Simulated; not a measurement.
Layered crystal of FeCl3, relaxed:

```cif
data_structure
_symmetry_space_group_name_H-M 'R-3:H'
_symmetry_Int_Tables_number 148
_cell_length_a 6.0996
_cell_length_b 6.0996
_cell_length_c 17.5288
_cell_angle_alpha 90.000
_cell_angle_beta 90.000
_cell_angle_gamma 120.000
_cell_volume 564.78
loop_
_atom_site_label
_atom_site_type_symbol
_atom_site_symmetry_multiplicity
_atom_site_Wyckoff_symbol
_atom_site_fract_x
_atom_site_fract_y
_atom_site_fract_z
_atom_site_occupancy
Fe1 Fe 6 c 0.33333 0.66667 0.00984 1
Cl1 Cl 18 f 0.64685 0.64280 0.07855 1
```

Computed with DFT PBE+D3(BJ), scalar-relativistic, plane waves, PAW. Settings: cutoff 420 eV, Γ-centred mesh 9×9×9 on the computed 8-atom cell, Gaussian smearing of 0.02 eV; collinear spin from starting moments 4.2 4.2 0.29 0.29 0.29 0.29 0.29 0.29 μB.

Task: What does it cost to take out one layer and relax it free-standing?

Result: 12.0 meV/Å² (48 meV/atom). The layer's area changes by +0.4 %. The layer is isolated along c and computed on a 9×9×1 mesh.

Gaps are read on the k meshes alone.

The state reached may not be the lowest one. The program reads another magnetic order as possibly lower. An odd mesh misses points on the zone edge, so a gap read on it can be too wide. Moments started parallel, and an antiferromagnetic order may lie lower. An atom lies near a switch of its D3 coefficient C6 between reference coordination numbers, so the dispersion energy changes steeply there and can make or shift the minimum. Semilocal functionals without U can misjudge the magnetic state of such a slab.

Time and hardware: of two of the runs behind this (PBE+D3(BJ) cell relaxation; inputs of 8 atoms), the shorter took 2.8 min of wall time and the longer 9.3 min, on 4 threads (processor not recorded). The program was a development build.
